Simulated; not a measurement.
**RuF6: single points about a listed cell**

A set of self-consistent runs on RuF6 under further strains and shifts, distortions that keep the symmetry, to map its energy surface near the listed cell.

Program: an electronic-structure code. Level of theory: DFT PBEsol, scalar-relativistic, plane waves, PAW. These are calculated values, not measurements.

3 further runs of the same task are left out: 2 that didn't finish, 1 set aside as unsound or not needed.

**1. The starting structure**

The structure is cubic, space group Im-3m (No. 229). Conventional cell: a = 6.274 Å, b = 6.274 Å, c = 6.274 Å, α = 90.00°, β = 90.00°, γ = 90.00°. Ru (site symmetry m-3m) is surrounded by 6 F at 1.83 Å. F (site symmetry 4mm) has 1 Ru at 1.83 Å as nearest neighbours.

As a file:

```cif
data_structure
_symmetry_space_group_name_H-M 'Im-3m'
_symmetry_Int_Tables_number 229
_cell_length_a 6.2739
_cell_length_b 6.2739
_cell_length_c 6.2739
_cell_angle_alpha 90.000
_cell_angle_beta 90.000
_cell_angle_gamma 90.000
_cell_volume 246.96
loop_
_atom_site_label
_atom_site_type_symbol
_atom_site_symmetry_multiplicity
_atom_site_Wyckoff_symbol
_atom_site_fract_x
_atom_site_fract_y
_atom_site_fract_z
_atom_site_occupancy
Ru1 Ru 2 a 0.00000 0.00000 0.00000 1
F1 F 12 e 0.29155 0.00000 0.00000 1
```

The structure comes from the Materials Project (structure only).

**2. A distortion that keeps the symmetry**

What differs from the listed cell: strain xx, yy, zz, yz, xz, xy = +0.2, +0.2, +0.2, +0.0, +0.0, +0.0 %; atoms moved by 0.25 Å root mean square, at most 0.27 Å.

Contents of input.yaml:

```yaml
crystal:
  lattice:
    - [-3.1438408495, 3.1438408495, 3.1438408495]
    - [3.1438408495, -3.1438408495, 3.1438408495]
    - [3.1438408495, 3.1438408495, -3.1438408495]
  atoms:
    - { symbol: Ru, position: [0.0, 0.0, 0.0], spin: 1.06 }
    - { symbol: F, position: [0.0, 0.2485076048, 0.2485076048] }
    - { symbol: F, position: [0.0, 0.7514923952, 0.7514923952] }
    - { symbol: F, position: [0.2485076048, 0.0, 0.2485076048] }
    - { symbol: F, position: [0.7514923952, 0.0, 0.7514923952] }
    - { symbol: F, position: [0.2485076048, 0.2485076048, 0.0] }
    - { symbol: F, position: [0.7514923952, 0.7514923952, 0.0] }
basis:
  ecutwfc: 420
kpoints:
  mp_grid: { grid: [8, 8, 8] }
hamiltonian:
  xc: pbesol
scf:
  occupations: { method: gaussian, width: 0.1 }
output:
  forces: true
  stress: true
  eigenvalues: true
  populations: true
magnetization:
  spin_polarized: true
```

On the command line:

```sh
dft run input.yaml --threads 1 --pin off --max-ram 2560MiB --backend cpu --events-out ev --progress --plain --runs-dir out
```

Standard output, cut to the lines that bear on the results:

```text
Warning: RAYON_NUM_THREADS=1 ignored (pool sized by the plan → 1); use --threads N
[...]
Pseudopotentials: kind: paw
Pseudopotential: Ru, paw, valence charge 16, recommended cutoff 420 eV (normal), Ru.paw
Pseudopotential: F, paw, valence charge 7, recommended cutoff 420 eV (normal), F.paw
Functional definition: PBEsol
[...]
Crystal: 7 atoms, lattice volume = 124.292 Å³
Basis set: ecut = 420 eV, 2491 PW (Γ), exchange–correlation on 80×80×80 points (8 copies of the dense FFT grid, shifted against one another)
Bands: 37, of which v1, the nominal top of the filled ones, is band 29 counted from 1 (28 counted from 0)
Symmetry: 48 space group operations
Space group: Im-3m (ITA 229), of the structure as read, at distance tolerance 5.0e-5 Å
Magnetic group: BNS 229.140 (UNI 1642), of the structure as read, at distance tolerance 5.0e-5 Å
k-points: 29 of 512
[...]
Starting moments: Σ|m| = 1.06 μB on 1 of 7 sites
[...]
SCF iter   1: F=—  HF=-10605.479570 eV  |F-HF|=—  |Δ(HF+E_count)|=         —  Δρ=4.34e-2 (↑4.34e-2 ↓4.04e-2)  dr2=4.06e0  dr2_m=5.52e-1  M=2.000 μB ∫|m|=2.007 μB  β_m=0.30  ethr=3.10e-3  ⟨swp⟩=6.9  Hψ=9190  notcnv=0  defer=7
[...]
SCF iter  11: F=-10601.784506 eV  HF=-10601.784506 eV  |F-HF|=2.36e-10  |Δ(HF+E_count)|=  2.80e-10  Δρ=2.65e-7 (↑1.61e-7 ↓2.65e-7)  dr2=2.62e-10  dr2_m=8.33e-12  M=2.000 μB ∫|m|=2.024 μB  ethr=6.74e-12  ⟨swp⟩=8.1  Hψ=7583  notcnv=0
[...]
SCF converged after 11 iterations
Magnetization: 2.0000 μB (30.0000 up, 28.0000 down)
Absolute magnetization: 2.0276 μB (∫|ρ↑−ρ↓|, with the PAW one-centre terms)
Spin contamination: 0.0026 ħ² per cell (⟨S²⟩ above its minimum at these occupations)
[...]
Free energy (F): -10601.784506 eV
[...]
E sigma→0 (E₀):  -10601.755181 eV
Entropy (-TS):   -0.058650 eV (-8.379 meV/atom)
Fermi energy:    1.832333 eV
[...]
--- Forces (eV/Å), atoms counted from 1 ---
  atom   1  Ru    -0.00000000     0.00000000     0.00000000
  atom   2  F     19.13760402    -0.00000000    -0.00000000
  atom   3  F    -19.13760402    -0.00000000    -0.00000000
  atom   4  F      0.00000000    19.13760402     0.00000000
  atom   5  F     -0.00000000   -19.13760402     0.00000000
  atom   6  F      0.00000000    -0.00000000    19.13760402
  atom   7  F      0.00000000    -0.00000000   -19.13760402
[...]
--- Stress (GPa, compression-positive) ---
       77.051348       0.000000      -0.000000
        0.000000      77.051348      -0.000000
       -0.000000      -0.000000      77.051348
  P = ⅓ Tr σ = 77.0513 GPa (770.513 kbar)
--- Band table (eV; the first three rows and the last of 58) ---
[...]
--- Löwdin populations: 7 sites ---
  site symbol       q [e]    m [muB]
     0     Ru     13.8503     1.0773
     1      F      7.2931     0.1397
     2      F      7.2931     0.1397
     3      F      7.2931     0.1397
     4      F      7.2931     0.1397
     5      F      7.2931     0.1397
     6      F      7.2931     0.1397
  spilling = 0.006746 (of n_electrons = 58.000000)
```

It took 14 s on 1 thread of an x86-64 CPU, shared host; peak memory 0.6 GiB.

By site:

```tsv
atom	moment in the atom's sphere (μB)	Löwdin electrons
Ru1	0.75	13.85
F2	0.09	7.29
F3	0.09	7.29
F4	0.09	7.29
F5	0.09	7.29
F6	0.09	7.29
F7	0.09	7.29
```

The Löwdin counts miss 0.39 of the 58 electrons, which the atomic orbitals do not span, so they are no charges.

**3. Variant: ecutwfc 500 eV**

input.yaml, as its differences from that of step 2:

```diff
@@ -14,3 +14,3 @@
 basis:
-  ecutwfc: 420
+  ecutwfc: "500 eV"
 kpoints:
@@ -23,5 +23,4 @@
   forces: true
+  eigenvalues: true
   stress: true
-  eigenvalues: true
-  populations: true
 magnetization:
```

On the command line:

```sh
dft run input.yaml --threads 1 --pin off --max-ram 2560MiB --backend cpu --events-out ev --progress --plain --runs-dir out
```

Standard output, cut to the lines that bear on the results:

```text
Warning: RAYON_NUM_THREADS=1 ignored (pool sized by the plan → 1); use --threads N
[...]
[... 4 set-up lines as earlier in the session ...]
[...]
Crystal: 7 atoms, lattice volume = 124.292 Å³
Basis set: ecut = 500 eV, 3103 PW (Γ), exchange–correlation on 80×80×80 points (8 copies of the dense FFT grid, shifted against one another)
Bands: 37, of which v1, the nominal top of the filled ones, is band 29 counted from 1 (28 counted from 0)
[... 2 set-up lines as earlier in the session ...]
Magnetic group: BNS 229.140 (UNI 1642), of the structure as read, at distance tolerance 5.0e-5 Å
k-points: 29 of 512
[...]
Starting moments: Σ|m| = 1.06 μB on 1 of 7 sites
[...]
Magnetization: 2.0000 μB (30.0000 up, 28.0000 down)
Absolute magnetization: 2.0272 μB (∫|ρ↑−ρ↓|, with the PAW one-centre terms)
Spin contamination: 0.0026 ħ² per cell (⟨S²⟩ above its minimum at these occupations)
[...]
Free energy (F): -10601.818035 eV
[...]
E sigma→0 (E₀):  -10601.788724 eV
Entropy (-TS):   -0.058623 eV (-8.375 meV/atom)
Fermi energy:    1.832544 eV
[...]
--- Forces (eV/Å), atoms counted from 1 ---
  atom   1  Ru    -0.00000000     0.00000000    -0.00000000
  atom   2  F     19.13328108    -0.00000000    -0.00000000
  atom   3  F    -19.13328108     0.00000000     0.00000000
  atom   4  F      0.00000000    19.13328108    -0.00000000
  atom   5  F     -0.00000000   -19.13328108     0.00000000
  atom   6  F     -0.00000000     0.00000000    19.13328108
  atom   7  F      0.00000000    -0.00000000   -19.13328108
[...]
--- Stress (GPa, compression-positive) ---
       77.034646       0.000000      -0.000000
        0.000000      77.034646       0.000000
       -0.000000      -0.000000      77.034646
  P = ⅓ Tr σ = 77.0346 GPa (770.346 kbar)
--- Band table (eV; the first three rows and the last of 58) ---
[...]
```

It took 15 s on 1 thread of an x86-64 CPU, shared host; peak memory 0.67 GiB.

```tsv
run	ending	energy change	pressure (GPa)	gap (eV)	abs. moment (μB)	force (eV/Å)	cycles	time
step 2	converged	0	77.1	0.00	2.03	19.14	11	14 s
variant	converged	-4.8 meV/atom	77.0	0.00	2.03	19.13	11	15 s
```

Changing the cutoff moves the energy by -4.8 meV/atom. More plane waves (500 against 420 eV) lower the energy, so the reference carries about that much basis error.

**4. A change within the space group**

The change: strain xx, yy, zz, yz, xz, xy = +3.2, +3.2, +3.2, +0.0, +0.0, +0.0 %; atoms moved by 0.06 Å root mean square, at most 0.06 Å.

Contents of input.yaml:

```yaml
crystal:
  lattice:
    - [-3.2363501209, 3.2363501209, 3.2363501209]
    - [3.2363501209, -3.2363501209, 3.2363501209]
    - [3.2363501209, 3.2363501209, -3.2363501209]
  atoms:
    - { symbol: Ru, position: [0.0, 0.0, 0.0], spin: 1.06 }
    - { symbol: F, position: [0.0, 0.3018772856, 0.3018772856] }
    - { symbol: F, position: [0.0, 0.6981227144, 0.6981227144] }
    - { symbol: F, position: [0.3018772856, 0.0, 0.3018772856] }
    - { symbol: F, position: [0.6981227144, 0.0, 0.6981227144] }
    - { symbol: F, position: [0.3018772856, 0.3018772856, 0.0] }
    - { symbol: F, position: [0.6981227144, 0.6981227144, 0.0] }
basis:
  ecutwfc: 420
kpoints:
  mp_grid: { grid: [8, 8, 8] }
hamiltonian:
  xc: pbesol
scf:
  occupations: { method: gaussian, width: 0.1 }
output:
  forces: true
  stress: true
  eigenvalues: true
  populations: true
magnetization:
  spin_polarized: true
```

On the command line:

```sh
dft run input.yaml --threads 1 --pin off --max-ram 2560MiB --backend cpu --events-out ev --progress --plain --runs-dir out
```

Standard output, cut to the lines that bear on the results:

```text
Warning: RAYON_NUM_THREADS=1 ignored (pool sized by the plan → 1); use --threads N
[...]
[... 4 set-up lines as earlier in the session ...]
[...]
Crystal: 7 atoms, lattice volume = 135.590 Å³
Basis set: ecut = 420 eV, 2659 PW (Γ), exchange–correlation on 80×80×80 points (8 copies of the dense FFT grid, shifted against one another)
Bands: 37, of which v1, the nominal top of the filled ones, is band 29 counted from 1 (28 counted from 0)
[... 1 set-up line as earlier in the session ...]
Space group: Im-3m (ITA 229), of the structure as read, at distance tolerance 5.1e-5 Å
Magnetic group: BNS 229.140 (UNI 1642), of the structure as read, at distance tolerance 5.1e-5 Å
k-points: 29 of 512
[...]
Starting moments: Σ|m| = 1.06 μB on 1 of 7 sites
[...]
  atom   1  Ru    -0.00000000     0.00000000    -0.00000000
  atom   2  F     -2.89459171    -0.00000000     0.00000000
  atom   3  F      2.89459171     0.00000000     0.00000000
  atom   4  F      0.00000000    -2.89459171    -0.00000000
  atom   5  F     -0.00000000     2.89459171     0.00000000
  atom   6  F     -0.00000000     0.00000000    -2.89459171
  atom   7  F     -0.00000000    -0.00000000     2.89459171
[...]
--- Stress (GPa, compression-positive) ---
      -12.623759      -0.000000      -0.000000
       -0.000000     -12.623759      -0.000000
        0.000000       0.000000     -12.623759
  P = ⅓ Tr σ = -12.6238 GPa (-126.238 kbar)
--- Band table (eV; the first three rows and the last of 58) ---
[...]
--- Löwdin populations: 7 sites ---
  site symbol       q [e]    m [muB]
     0     Ru     14.0514     1.2705
     1      F      7.2853     0.1146
     2      F      7.2853     0.1146
     3      F      7.2853     0.1146
     4      F      7.2853     0.1146
     5      F      7.2853     0.1146
     6      F      7.2853     0.1146
  spilling = 0.004085 (of n_electrons = 58.000000)
```

Wall time 14 s (1 thread of an x86-64 CPU, shared host); peak memory 0.62 GiB.

Per atom:

```tsv
atom	moment in the atom's sphere (μB)	Löwdin electrons
Ru1	1.06	14.05
F2	0.09	7.29
F3	0.09	7.29
F4	0.09	7.29
F5	0.09	7.29
F6	0.09	7.29
F7	0.09	7.29
```

The Löwdin counts miss 0.24 of the 58 electrons, which the atomic orbitals do not span, so they are no charges.

(Part 1 of 2 ends here.)
